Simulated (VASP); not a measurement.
Set up this calculation in VASP 6.6.1, as the native input.

* Task: single point
* Functional: LDA
* Potentials or basis: VASP PAW LDA potentials, release 64 (Ta_pv, N)
* Cutoff: 520 eV
* k mesh: 7 × 7 × 4
* Occupations: gaussian, width 0.05 eV
* Spin: collinear spin, random start
* Starting moments: [-0.17, -0.41, 0.0, 0.0] μB
* Hubbard terms: Ta d U = 6 eV
* Further INCAR settings: ALGO = Normal; EDIFF = 1e-06; NBANDS = 28

The structure of TaN lies in POSCAR:

```
TaN
1.0
    3.0480018400      0.0000000000      0.0000000000
   -1.5240009200      2.6396470300      0.0000000000
    0.0000000000      0.0000000000      4.9179997800
Ta N
2 2
Direct
    0.0000000000      0.0000000000      0.0000000000
    0.0000000000      0.0000000000      0.5000000000
    0.3333333333      0.6666666667      0.2500000000
    0.6666666667      0.3333333333      0.7500000000
```

These files were run (other wordings do the same):

INCAR

```
PREC = Accurate
ENCUT = 520
EDIFF = 1E-6
ISMEAR = 0
SIGMA = 0.05
LREAL = False
LASPH = True
NELM = 100
ALGO = Normal
ISIF = 2
LWAVE = False
LCHARG = True
ISPIN = 2
MAGMOM = -0.17 -0.41 0 0
LORBIT = 11
LMAXMIX = 4
LDAU = True
LDAUTYPE = 2
LDAUL = 2 -1
LDAUU = 6 0
LDAUJ = 0 0
LDAUPRINT = 1
GGA = CA
LELF = True
LVHAR = True
NBANDS = 28
```

KPOINTS

```
regular mesh
0
Gamma
  7 7 4
```

Potentials or basis: VASP PAW LDA potentials, release 64 (Ta_pv, N).

Command:

```sh
$ cat potpaw_LDA.64/Ta_pv/POTCAR potpaw_LDA.64/N/POTCAR > POTCAR
$ mpirun -np 1 vasp_std > vasp.out
```

It gave:

```json
{
 "Pressure": "65.8 GPa",
 "Band gap on the k mesh": "none (metal or under the smearing width)",
 "Net moment": "0.00 μB per cell",
 "Valence electrons inside the program's atomic spheres": "Ta 9.23; N 3.82"
}
```

Caveat: the pressure on the cell as given is tens of GPa.

It took 28 s on 1 thread of Intel(R) Xeon(R) Platinum 8488C (Sapphire Rapids), on a shared host, peak memory 0.18 GiB.
